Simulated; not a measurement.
This script for a convergence test of the k-point mesh of MoSe₂, space group R3m with the program, Python API holds a mistake.

Input file `mose2.cif`:
```cif
data_MoSe2
_cell_length_a 6.737634
_cell_length_b 6.737634
_cell_length_c 6.737634
_cell_angle_alpha 28.28087
_cell_angle_beta 28.28087
_cell_angle_gamma 28.28087
_symmetry_space_group_name_H-M 'P 1'
_symmetry_Int_Tables_number 1
loop_
_symmetry_equiv_pos_as_xyz
'x, y, z'
loop_
_atom_site_label
_atom_site_type_symbol
_atom_site_fract_x
_atom_site_fract_y
_atom_site_fract_z
Mo1 Mo    0.333300    0.333300    0.333300
Se2 Se    0.749633    0.749633    0.749633
Se3 Se    0.583300    0.583300    0.583300
```

`mose2.py`
```python
"""k-point test for MoSe2."""

import dft as az
from ase.io import read
import pandas as pd


def main() -> None:
    atoms = read("mose2.cif")
    xtal = az.Crystal.from_ase(atoms)

    job = (
        xtal.calculation()
        .functional("pbesol")
        .pseudopotentials("ultrasoft")
        .basis(35 * az.Ry)
        .occupations(az.OccupationsMethod.FERMI_DIRAC, width=0.1)
    )

    rows = []
    for value in [1.0, 0.6, 0.4, 0.3]:
        r = job.kpoints(spacing=value).run().report
        rows.append((value, r["free_energy_ev"] / len(r["lattice"]["sites"]), r["n_iterations"], r["n_kpoints"]))

    table = pd.DataFrame(rows, columns=["spacing (1/A)", "F/atom (eV)", "iterations", "k-points"])
    print(table.round(5).to_string(index=False))

    # differences from the last row
    for row in rows[:-1]:
        shift = 1000 * (row[1] - rows[-1][1])
        print(f"{row[0]}: {shift:+.2f} meV/atom" + ("  (within 2 meV)" if abs(shift) < 2 else ""))


if __name__ == "__main__":
    main()
```

```console
$ python mose2.py
Traceback (most recent call last):
  File "mose2.py", line 35, in <module>
    main()
    ~~~~^^
  File "mose2.py", line 15, in main
    .pseudopotentials("ultrasoft")
     ~~~~~~~~~~~~~~~~^^^^^^^^^^^^^
  ...
dft.errors.InputError: .pseudopotentials('ultrasoft'): not one of nc, nc_fr, paw, paw_fr, all_electron  [hamiltonian.pseudopotentials.kind]
$ echo $?
1
```
(Library frames cut from the traceback.)

Why does it end like this?

The fault: that kind of potential isn't served. The correction:

```diff
--- before
+++ after
@@ -14,3 +14,3 @@
         .functional("pbesol")
-        .pseudopotentials("ultrasoft")
+        .pseudopotentials("paw")
         .basis(35 * az.Ry)
```

After the fix:

Running `python mose2.py` prints:
```text
 spacing (1/A)  F/atom (eV)  iterations  k-points
           1.0  -5249.35185           8         6
           0.6  -5249.35361           7        13
           0.4  -5249.33378           7        32
           0.3  -5249.33379           7        65
1.0: -18.06 meV/atom
0.6: -19.82 meV/atom
0.4: +0.01 meV/atom  (within 2 meV)
```

Notes:
- No spin polarisation was allowed.
- The starting cell is as deposited in a crystallographic database; the results hold for this polymorph, which needn't be the stable one.
- Shifts are counted from the finest mesh, which is itself no proven limit.
- Finished in 31 s on 1 thread of Arm Neoverse N1, with other jobs on the host, peak memory 0.51 GiB.

(Lines on the test bed's own set-up are left out of the output.)
